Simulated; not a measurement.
Input and command of a calculation (plane waves; scalar-relativistic PAW potentials unless the input names others):

```yaml
crystal:
  lattice:
    - [4.2453082344, 0.0, 0.0]
    - [-2.1226541172, 3.6765447779, 0.0]
    - [0.0, 0.0, 5.2275384]
  atoms:
    - { symbol: Sr, position: [0.0, 0.0, -0.0148661103] }
    - { symbol: Ga, position: [0.6666666667, 0.3333333333, 0.6088393077] }
    - { symbol: Sn, position: [0.3333333333, 0.6666666667, 0.4659847479] }
    - { symbol: H, position: [0.6666666667, 0.3333333333, 0.9293420547] }
basis:
  ecutwfc: 420
kpoints:
  mp_grid: { grid: [9, 9, 8] }
hamiltonian:
  xc: pbesol
scf:
  occupations: { method: gaussian, width: 0.05 }
  mixing_beta: 60
  max_iter: 75
output:
  forces: true
  eigenvalues: true
  stress: true
```

```bash
dft run input.yaml --threads 1 --pin off --max-ram 1331MiB --backend cpu --events-out ev --progress --plain --runs-dir out
```

Problem. What is wrong with this input?

Solution. The program refuses it, because of a keyword of another program (scf.mixing_beta: not typed → 60). Without that key it is accepted.

Abridged log:
```
Error: YAML parse error: error: line 19 column 3: unknown field `mixing_beta`, expected one of max_iter, algorithm, n_extra_bands, self_checks, convergence, lower_state_search, omitted_lower_state_checks, lower_solution_reach, mixing, occupations, eigensolver, initial_density, exx
  --> <input>:19:3
   |
17 | scf:
18 |   occupations: { method: gaussian, width: 0.05 }
19 |   mixing_beta: 60
   |   ^ unknown field `mixing_beta`, expected one of max_iter, algorithm, n_extra_bands, self_checks, convergence, lower_state_search, omitted_lower_state_checks, lower_solution_reach, mixing, occupations, eigensolver, initial_density, exx
20 |   max_iter: 75
21 | output:
   |
```